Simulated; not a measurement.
# CrAgO2

Computed with an electronic-structure code (plane waves, PAW, 420 eV cutoff): PBE+U (U_eff = 3.7 eV on Cr 3d), scalar-relativistic, collinear spin, Γ-centred 6×6×6 mesh, 0.05 eV Gaussian smearing; PAW files: the program's generated set soft_2.

```
Cr Ag O
1.0
     1.52568    0.88085    6.19979
    -1.52568    0.88085    6.19979
     0.00000   -1.76170    6.19979
Cr Ag O
1 1 2
Direct
  0.50000 0.50000 0.50000
  0.00000 0.00000 0.00000
  0.11335 0.11335 0.11335
  0.88665 0.88665 0.88665
```

The chain of runs began from a cell as deposited in COD, expanded in volume.

Starting moments: Cr 2.8 μB on each such atom, all parallel.

The open shells were started in several ways at this geometry:
- carried from the relaxation
- from atoms, symmetry kept, no search for lower states
- from atoms, default search
- from atoms, wider search

(1) Do they end in different states?

Answer:

(1) No. All 4 end within 0.5 meV/atom, with a gap of 1.72 eV, spin moments Cr 2.53; O -0.05 μB and occupations Cr1 up: 0.34 0.34 0.99 0.99 0.99; Cr1 down: 0.06 0.07 0.07 0.22 0.22.

Open d and f shells can converge to several self-consistent states; this is the one that the run reached. Site moments are of spin, integrated over atomic spheres.

Cost: 5 of the runs behind this (inputs of 4 atoms) needed 2.2 to 27 s of wall time each (median 3.7 s), on 4 threads of Arm Neoverse V1. Launch command: `dft run input.yaml --threads 4 --pin off --max-ram 7168MiB --backend cpu --events-out ev --progress --plain --runs-dir out`. The hosts were shared with other jobs. The program was a development build.
